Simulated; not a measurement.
GdCu:

```xyz
2
Lattice="3.5020 0.0000 0.0000 0.0000 3.5020 0.0000 0.0000 0.0000 3.5020" Properties=species:S:1:pos:R:3 pbc="T T T"
Gd    1.7510    1.7510    1.7510
Cu    0.0000    0.0000    0.0000
```

```yaml
Program: an electronic-structure code
Task: relaxation of cell and atoms
Functional: PBEsol
Dispersion: D4
Potentials_or_basis: built-in PAW
Cutoff: "420 eV (not typed: the program's choice for these potentials)"
k_mesh: 8 × 8 × 8
Occupations: fermi-dirac, width 0.05 eV
Spin: collinear spin, ferromagnetic start
Starting_moments: "[7.0, 0.6] μB"
```

At the start: volume 21.47 Å³/atom.

Problem. Where does the relaxation end?

Solution. It ends after 5 steps and the volume is 19.90 Å³/atom (-7.4 %); space group Pm-3m (No. 221, to 0.05 Å); moment 7.14 μB per cell.

The path:
```tsv
step	energy change (eV)	largest force (eV/Å)	volume (Å³)
1	0.0000	0.0000	42.95
2	-0.0412	0.0000	38.35
3	-0.0538	0.0000	39.97
4	-0.0540	0.0000	39.79
5	-0.0531	0.0000	39.79
```

Final structure:
```yaml
crystal:
  lattice:
    - [3.41397, 0.00000, 0.00000]
    - [0.00000, 3.41397, 0.00000]
    - [0.00000, 0.00000, 3.41397]
  atoms:
    - { symbol: Gd, position: [0.50000, 0.50000, 0.50000] }
    - { symbol: Cu, position: [0.00000, 0.00000, 0.00000] }
```

Caveat: the plane-wave basis is chosen anew once the cell has moved, so the energies of steps on either side of that aren't comparable; without U or exact exchange the f levels are misplaced, which can shift volumes; pairwise dispersion overbinds metals, which lowers pressure and volume; the PAW data sets come from PBE, with cores solved anew for the run's functional, which leaves a small shift of forces and pressure.

Cost: the PBEsol+D4 cell relaxation behind this (2 atoms in its input) took 17 s of wall time on 2 threads of Arm Neoverse V1, with a peak memory of 0.38 GiB. The command was `dft run input.yaml --threads 2 --pin off --max-ram 5632MiB --backend cpu --events-out ev --progress --plain --runs-dir out`. The host was shared with other jobs. The program was a development build.
